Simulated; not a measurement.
What does the program print for the nuclei with this input?

The cell is a computed structure from the Materials Project (it need not be an observed phase), atoms as given.

```yaml
crystal:
  lattice:
    - [7.0022481508, 0.0, 0.0]
    - [-3.5011240754, 6.0641247822, 0.0]
    - [0.0, 0.0, 10.104344]
  atoms:
    - { symbol: Rb, position: [0.6666666667, 0.3333333333, 0.939995] }
    - { symbol: Rb, position: [0.3333333333, 0.6666666667, 0.439995] }
    - { symbol: Rb, position: [0.3333333333, 0.6666666667, 0.060005] }
    - { symbol: Rb, position: [0.6666666667, 0.3333333333, 0.560005] }
    - { symbol: Ti, position: [0.0, 0.0, 0.0] }
    - { symbol: Ti, position: [0.0, 0.0, 0.5] }
    - { symbol: Si, position: [0.761635, 0.140537, 0.25] }
    - { symbol: Si, position: [0.621098, 0.761635, 0.75] }
    - { symbol: Si, position: [0.140537, 0.378902, 0.75] }
    - { symbol: Si, position: [0.859463, 0.621098, 0.25] }
    - { symbol: Si, position: [0.378902, 0.238365, 0.25] }
    - { symbol: Si, position: [0.238365, 0.859463, 0.75] }
    - { symbol: O, position: [0.207647, 0.960133, 0.887032] }
    - { symbol: O, position: [0.247514, 0.207647, 0.387032] }
    - { symbol: O, position: [0.960133, 0.752486, 0.387032] }
    - { symbol: O, position: [0.039867, 0.247514, 0.887032] }
    - { symbol: O, position: [0.752486, 0.792353, 0.887032] }
    - { symbol: O, position: [0.792353, 0.039867, 0.387032] }
    - { symbol: O, position: [0.792353, 0.039867, 0.112968] }
    - { symbol: O, position: [0.752486, 0.792353, 0.612968] }
    - { symbol: O, position: [0.039867, 0.247514, 0.612968] }
    - { symbol: O, position: [0.960133, 0.752486, 0.112968] }
    - { symbol: O, position: [0.247514, 0.207647, 0.112968] }
    - { symbol: O, position: [0.207647, 0.960133, 0.612968] }
    - { symbol: O, position: [0.084452, 0.585624, 0.75] }
    - { symbol: O, position: [0.498828, 0.084452, 0.25] }
    - { symbol: O, position: [0.585624, 0.501172, 0.25] }
    - { symbol: O, position: [0.414376, 0.498828, 0.75] }
    - { symbol: O, position: [0.501172, 0.915548, 0.75] }
    - { symbol: O, position: [0.915548, 0.414376, 0.25] }
kpoints:
  mp_grid: { grid: [4, 4, 3] }
scf:
  occupations: { method: fermi_dirac, width: 0.02 }
hamiltonian:
  xc: r2scan
  pseudopotentials: { kind: paw }
output:
  forces: true
  stress: true
  populations: true
  efg:
    quadrupole_moments_barn: { Rb: 0.1335, Ti: 0.247, O: -0.02558 }
    contact_densities: true
  write_density: true
  write_potential: true
  elf: true
  volumetric_format: npy
```

```sh
dft run input.yaml --threads 1 --pin off --max-ram 2560MiB --backend cpu --events-out ev --progress --plain --runs-dir out
```

Of the output, the block on the nuclei alone is shown; the set-up, the SCF iterations, energies, forces and stress are cut. One atom of each set with nearly equal values is shown.

```
--- PAW observables at the nuclei: V_zz in 10²¹ V/m², potentials from the cell's mean, atoms counted from 1 ---
  atom   1  Rb V_zz =    +5.982059   η = 0.0000   by run symmetry: allowed   C_q = +19.3102 MHz
            electrostatic potential = -5305.637303 V   contact ρ = 361685.663709 e/Å³
  atom   5  Ti V_zz =    -1.257710   η = 0.0000   by run symmetry: allowed   C_q = -7.5116 MHz
            electrostatic potential = -2522.253736 V   contact ρ = 56730.263480 e/Å³
  atom   7  Si V_zz =    +3.385765   η = 0.8976   by run symmetry: allowed
            electrostatic potential = -1356.217676 V   contact ρ = 12780.761745 e/Å³
  atom  13  O  V_zz =    +6.042824   η = 0.0840   by run symmetry: allowed   C_q = -3.7376 MHz
            electrostatic potential = -621.752918 V   contact ρ = 2150.721030 e/Å³
  atom  25  O  V_zz =    +8.145078   η = 0.3913   by run symmetry: allowed   C_q = -5.0379 MHz
            electrostatic potential = -620.766822 V   contact ρ = 2149.457020 e/Å³
```

Hardware: 1 thread of Arm Neoverse V2 (aarch64; 8 cores open to the job, memory cap 2.5 GiB, no GPU), a shared host with a load of 0.2 a core. Wall time 87 s, CPU time 87 s, peak memory 1.8 GiB.

At this cell the principal stresses reach 5 GPa in size with r2SCAN, which can matter for small gradients. The largest force is 0.4 eV/Å, so the atoms aren't at the calculated equilibrium and relaxing them would move these values. Without spin–orbit coupling (the program notes it for Rb) the gradients can shift by some per cent, and by up to a factor of two, as the program warns.
